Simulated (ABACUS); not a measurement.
A run of ABACUS 3.10.1 is set up as follows.

The input INPUT:

```
INPUT_PARAMETERS
suffix              BP
calculation         scf
basis_type          pw
pseudo_dir          ./
symmetry            1
dft_functional      pbe
ecutwfc             76
pseudo_rcut         10
nspin               1
nbands              12
ks_solver           dav
smearing_method     fd
smearing_sigma      0.00367493
scf_thr             1e-08
scf_nmax            100
mixing_type         broyden
mixing_beta         0.7
cal_force           1
cal_stress          1
kpar                4
```

The input STRU:

```
ATOMIC_SPECIES
P 30.9738 P.upf
B 10.8100 B.upf

LATTICE_CONSTANT
1.8897261246

LATTICE_VECTORS
3.1883156361 0.0000000000 0.0000000000
-1.5941578181 2.7611623362 0.0000000000
0.0000000000 0.0000000000 5.2900735300

ATOMIC_POSITIONS
Direct

P
0.0
2
0.3240240000 0.6627200000 0.3748500000 1 1 1
0.6634820000 0.3370210000 0.8802590000 1 1 1

B
0.0
2
0.3293660000 0.6654970000 0.0073160000 1 1 1
0.6718920000 0.3344660000 0.5003800000 1 1 1
```

The input KPT:

```
K_POINTS
0
Gamma
10 10 5 0 0 0
```

Potentials or basis: PseudoDojo NC SR 0.4.1 PBE standard, plane waves.

The run is started by

```console
$ OMP_NUM_THREADS=1 mpirun -np 4 abacus > log
```

(1) Estimate the band gap on the k mesh.

(2) What does it give for the largest force?

(3) Predict the pressure.

## Answers

(1) 1.00 eV, indirect (least direct gap 2.47 eV).

(2) 0.894 eV/Å.

(3) 1.7 GPa.

Caveat: there are fewer bands than atomic start orbitals, so a level may be missed at k points of high symmetry; an odd mesh through Γ misses points on the zone boundary, where band edges often lie.

Timing: the PBE single point behind this (4 atoms in its input) took 45 s of wall time on 4 MPI ranks of Intel Xeon Platinum 8488C (Sapphire Rapids). The host was shared, so the time is rough.
